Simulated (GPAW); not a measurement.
Runs of GPAW 26.7.0 on SnS2 (Berndtite-2T). The structure is trigonal, space group P-3m1 (No. 164). Conventional cell: a = 3.639 Å, b = 3.639 Å, c = 5.868 Å, α = 90.00°, β = 90.00°, γ = 120.00°. Around Sn (site symmetry -3m) lie 6 S at 2.56 Å. S (site symmetry 3m) has 3 Sn at 2.56 Å as nearest neighbours. 

| task | level | potentials or basis | spin | cell | k mesh | smearing | optimizer | fmax | max steps | convergence | eigensolver | gap on the mesh (eV) | pressure (GPa) | relaxed volume (Å³/atom) | largest force (eV/Å) |
| --- | --- | --- | --- | --- | --- | --- | --- | --- | --- | --- | --- | --- | --- | --- | --- |
| relaxation of cell and atoms | revPBE | the program's PAW data sets (release 1.2.1) made for this functional, pw | off | relaxed | 8 × 8 × 5 | fermi-dirac 0.05 eV | BFGS | 0.02 eV/Å | 40 | density=1e-05 forces=0.0001 | - | 1.63 | 0.0 | 31.14 | 0.01 |
| band structure | BLYP | PAW data sets generated in the run's folder for this functional, pw | off | as given | 8 × 8 × 5 | fermi-dirac 0.05 eV | - | - | - | - | davidson | 1.45 | (a) | - | 0.47 |
| relaxation of cell and atoms | RPBE+D4 | the program's PAW data sets (release 1.2.1) made for this functional, pw | off | relaxed | 8 × 8 × 5 | fermi-dirac 0.05 eV | LBFGS | 0.01 eV/Å | 40 | density=1e-05 forces=0.0001 | - | 1.31 | 0.0 | 21.62 | - |
| single point | PBEsol | PAW data sets generated in the run's folder for this functional, pw | off | as given | 8 × 8 × 5 | gaussian 0.1 eV | - | - | - | - | - | 1.38 | 0.9 | - | 0.07 |
| band structure | r2SCAN | GPAW PAW data sets (gpaw-data 1.2.1), pw | off | as given | 8 × 8 × 5 | fermi-dirac 0.05 eV | - | - | - | - | - | 1.79 | 1.9 | - | 0.03 |
| relaxation of cell and atoms | PBEsol+D3(BJ) | PAW data sets generated in the run's folder for this functional, pw | off | relaxed | 8 × 8 × 5 | fermi-dirac 0.05 eV | FIRE | 0.02 eV/Å | 100 | density=1e-05 forces=0.0001 | - | 1.12 | 0.1 | (b) | 0.02 |
| band structure | TPSS | GPAW PAW data sets (gpaw-data 1.2.1), pw | SOC, no magnetisation | as given | 6 × 6 × 3 | fermi-dirac 0.05 eV | - | - | - | - | davidson | 1.54 | 3.0 | - | 0.13 |
| relaxation of cell and atoms | revPBE+D3(BJ) | the program's PAW data sets (release 1.2.1) made for this functional, pw | off | relaxed to 2 GPa | 8 × 8 × 5 | fermi-dirac 0.05 eV | BFGS | 0.01 eV/Å | 60 | density=1e-05 forces=0.0001 | - | 1.09 | 2.0 | - | - |
| band structure | r2SCAN | GPAW PAW data sets (gpaw-data 1.2.1), pw | SOC, no magnetisation | as given | 6 × 6 × 4 | fermi-dirac 0.05 eV | - | - | - | - | - | 1.78 | 2.0 | - | 0.03 |
| relaxation of cell and atoms | BLYP | PAW data sets generated in the run's folder for this functional, pw | off | relaxed to 5 GPa | 8 × 8 × 5 | fermi-dirac 0.05 eV | LBFGS | 0.01 eV/Å | 100 | density=1e-05 forces=0.0001 | davidson | 1.09 | 5.0 | - | - |
| relaxation of cell and atoms | RPBE+D3(BJ) | the program's PAW data sets (release 1.2.1) made for this functional, pw | off | relaxed | 8 × 8 × 5 | fermi-dirac 0.05 eV | BFGS | 0.05 eV/Å | 40 | density=1e-05 forces=0.0001 | - | 1.26 | 0.0 | 19.16 | - |

Alike in all rows: cutoff (eV) 600.

Estimate the missing entries.

(a) 8.3; (b) 21.08.

Caveats: spin-orbit coupling is left out, which moves the levels of the heavy elements (some runs); an odd mesh through Γ misses points on the zone boundary, where band edges often lie (some runs); the real-space grid changes only in steps as the cell moves (some runs); this functional lacks dispersion, which binds the layers, so the pressure and a relaxed spacing across them are unreliable (some runs); the PAW data sets were made with another functional, which shifts forces and pressure a little (some runs); spin-orbit coupling was added after a scalar SCF, so levels and gaps hold it while energy, forces, pressure and moments don't (some runs); this program's spin-orbit splittings come out too wide for heavy elements (some runs).

A k mesh can miss the band edges, and rows without SOC leave out spin-orbit coupling on Sn.

Runs at the PBE level aren't shown here.

Cost: 11 timed runs behind this (inputs of 3 atoms) took 45 s to 16 min of wall time each (median 5.4 min), on one thread of Arm Neoverse V1 or Arm Neoverse V2. Among them: PBEsol single point, 45 s; r2SCAN band structure (2 runs), 4.2 to 4.3 min each; revPBE+D3(BJ) cell relaxation, 5.4 min; RPBE+D3(BJ) cell relaxation, 5.9 min; PBEsol+D3(BJ) cell relaxation, 9.4 min; RPBE+D4 cell relaxation, 16 min. The times give a sense of scale, and aren't a controlled comparison. The hosts were shared, so the times are rough.
